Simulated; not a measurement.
## What moves the pressure of ZrS?

```
CELL_PARAMETERS angstrom
0.00000 2.62500 2.62500
2.62500 0.00000 2.62500
2.62500 2.62500 0.00000
ATOMIC_POSITIONS crystal
Zr 0.00000 0.00000 0.00000
S 0.50000 0.50000 0.50000
```

Atom numbers follow the list: Zr1, S2.

The cell is COD entry 9008781, as deposited and not checked against the literature; nothing was relaxed. It differs from other determinations.

Method: DFT, PBE, all-electron LAPW, scalar-relativistic.

Settings: a Γ-centred 9×9×9 k mesh, Fermi–Dirac smearing of 0.03 eV, basis error target 0.5 meV/atom, no spin polarisation.

In this reference run the pressure is -1.7 GPa (positive in compression). Each change below is made alone, on the same k mesh, with fractional coordinates held unless an atom is moved; x, y and z are the Cartesian axes.

(1) One change shifts the pressure by -0.3 GPa. Which?
A. x and y strained by +1.5 %, z held
B. spin-orbit coupling on
C. no relativity
D. volume scaled by 0.975
E. functional pbesol
F. functional r2scan

## Answers

(1) F. The others give: no relativity, +1.0 GPa; volume scaled by 0.975, +3.4 GPa; x and y strained by +1.5 %, z held, -3.4 GPa; functional pbesol, -4.8 GPa; spin-orbit coupling on, 0.0 GPa.

Time and hardware: 7 timed runs behind this (inputs of 2 atoms) took 5.4 to 99 s of wall time each (median 10 s), on one thread of AMD EPYC 9R45 (Zen 5) or Arm Neoverse V1 (where recorded). Some hosts were shared with other jobs. The program was a development build.
